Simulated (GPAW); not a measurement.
Here is a GPAW 26.7.0 calculation.

Contents of run.py:

```python
from ase.dft.bandgap import bandgap
from ase.io import read, write
from ase.units import Bohr, GPa
from gpaw import GPAW, PW
from gpaw.elf import elf_from_dft_calculation

atoms = read('POSCAR')

calc = GPAW(mode=PW(600),
            xc='MGGA_X_R2SCAN+MGGA_C_R2SCAN',
            kpts={'size': (8, 8, 4), 'gamma': True},
            occupations={'name': 'fermi-dirac', 'width': 0.05},
            nbands=24,
            convergence={'density': 1e-05, 'energy': 1e-05},
            maxiter=150,
            txt='gpaw.txt')
atoms.calc = calc
energy = atoms.get_potential_energy()
forces = atoms.get_forces()
stress = atoms.get_stress()
calc.write('gs.gpw')
write('result.traj', atoms)
print(f'Energy: {energy:.6f} eV')
print('Forces (eV/A):')
print(forces.round(4))
print('Stress (GPa):', (stress / GPa).round(3))
print('Fermi level:', round(calc.get_fermi_level(), 4), 'eV')
print(f'Gap: {bandgap(calc)[0]:.4f} eV, direct: {bandgap(calc, direct=True)[0]:.4f} eV')

# fields on the real-space grid
write('density.cube', atoms, data=calc.get_pseudo_density() * Bohr**3)
write('potential.cube', atoms, data=calc.get_electrostatic_potential())
write('elf.cube', atoms, data=elf_from_dft_calculation(calc).data)

path = atoms.cell.bandpath('GMKGALHA,LM,KH', npoints=60, eps=1e-4)
bs_calc = calc.fixed_density(kpts=path, symmetry='off', nbands=41,
                             convergence={'bands': 'CBM+6.0', 'eigenstates': 1e-6}, txt='bands.txt')
bs = bs_calc.band_structure()
bs.write('bs.json')
print(f'Gap on the path: {bandgap(bs_calc)[0]:.4f} eV')
```

The input POSCAR:

```
HfTe2
1.0
    3.9924001523      0.0000000000      0.0000000000
   -1.9962000762      3.4575199540      0.0000000000
    0.0000000000      0.0000000000      7.0323627100
Hf Te
1 2
Direct
    0.0000000000      0.0000000000      0.0000000000
    0.6666666667      0.3333333333      0.7526993500
    0.3333333333      0.6666666667      0.2473006500
```

Potentials or basis: GPAW PAW data sets (gpaw-data 1.2.1), pw.

Launch:

```sh
$ OMP_NUM_THREADS=1 python run.py
```

(1) Estimate the pressure.

(2) Estimate the largest force.

(3) Predict the band gap along the path.

Results:

(1) 0.2 GPa.

(2) 0.025 eV/Å.

(3) none (metal or under the smearing width).

Caveat: the PAW data sets were made with another functional, which shifts forces and pressure a little; spin-orbit coupling is left out, which moves the levels of the heavy elements.

The r2SCAN band structure behind this (3 atoms in its input) took 6.4 min of wall time on one thread of Arm Neoverse V1. The host was shared with other jobs.
